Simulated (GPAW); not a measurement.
NaCl:

```
CELL_PARAMETERS angstrom
3.50219 0.00000 0.00000
0.00000 3.50219 0.00000
0.00000 0.00000 3.50219
ATOMIC_POSITIONS crystal
Cl 0.50000 0.50000 0.50000
Na 0.00000 0.00000 0.00000
```

Measurements of this composition are mostly on another form, of space group No. 225.

* Program: GPAW 26.7.0
* Task: relaxation of cell and atoms
* Functional: revPBE
* Dispersion: D3(BJ)
* Potentials or basis: the program's PAW data sets (release 1.2.1) made for this functional
* Cutoff: 800 eV
* Basis: pw
* k mesh: 8 × 8 × 8
* Occupations: fermi-dirac, width 0.05 eV
* Spin: no spin polarisation

At the start: pressure -1.5 GPa; volume 21.48 Å³/atom.

Task: Where does the relaxation end?

Result: Over 18 steps the energy falls by 5.6 meV/atom and the volume is 20.24 Å³/atom (-5.8 %); space group Pm-3m (No. 221, to 0.05 Å).

Step by step:
| step | energy change (eV) | largest force (eV/Å) | pressure (GPa) | volume (Å³) |
| --- | --- | --- | --- | --- |
| 1 | 0.0000 | 0.0000 | -1.46 | 42.96 |
| 2 | -0.0011 | 0.0000 | -1.40 | 42.83 |
| 3 | -0.0031 | 0.0000 | -1.27 | 42.58 |
| 4 | -0.0056 | 0.0000 | -1.07 | 42.23 |
| 5 | -0.0082 | 0.0000 | -0.82 | 41.80 |
| 6 | -0.0101 | 0.0000 | -0.51 | 41.30 |
| 7 | -0.0112 | 0.0000 | -0.15 | 40.77 |
| 8 | -0.0109 | 0.0000 | 0.24 | 40.23 |
| 9 | -0.0110 | 0.0000 | 0.24 | 40.23 |
| 10 | -0.0110 | 0.0000 | 0.23 | 40.24 |
| 11 | -0.0110 | 0.0000 | 0.22 | 40.26 |
| 12 | -0.0110 | 0.0000 | 0.21 | 40.27 |
| 13 | -0.0110 | 0.0000 | 0.19 | 40.29 |
| 14 | -0.0111 | 0.0000 | 0.17 | 40.32 |
| 15 | -0.0111 | 0.0000 | 0.15 | 40.35 |
| 16 | -0.0111 | 0.0000 | 0.13 | 40.38 |
| 17 | -0.0112 | 0.0000 | 0.09 | 40.42 |
| 18 | -0.0112 | 0.0000 | 0.06 | 40.47 |

Final structure:
```cif
data_structure
_symmetry_space_group_name_H-M 'P 1'
_symmetry_Int_Tables_number 1
_cell_length_a 3.4334
_cell_length_b 3.4334
_cell_length_c 3.4334
_cell_angle_alpha 90.000
_cell_angle_beta 90.000
_cell_angle_gamma 90.000
_cell_volume 40.47
loop_
_atom_site_label
_atom_site_type_symbol
_atom_site_fract_x
_atom_site_fract_y
_atom_site_fract_z
_atom_site_occupancy
Cl1 Cl 0.50000 0.50000 0.50000 1
Na1 Na 0.00000 0.00000 0.00000 1
```

Caveat: the real-space grid changes only in steps as the cell moves.

Run time: the revPBE+D3(BJ) cell relaxation behind this (2 atoms in its input) needed 3.9 min (wall time) on one thread of Arm Neoverse V1. The host was shared with other jobs.
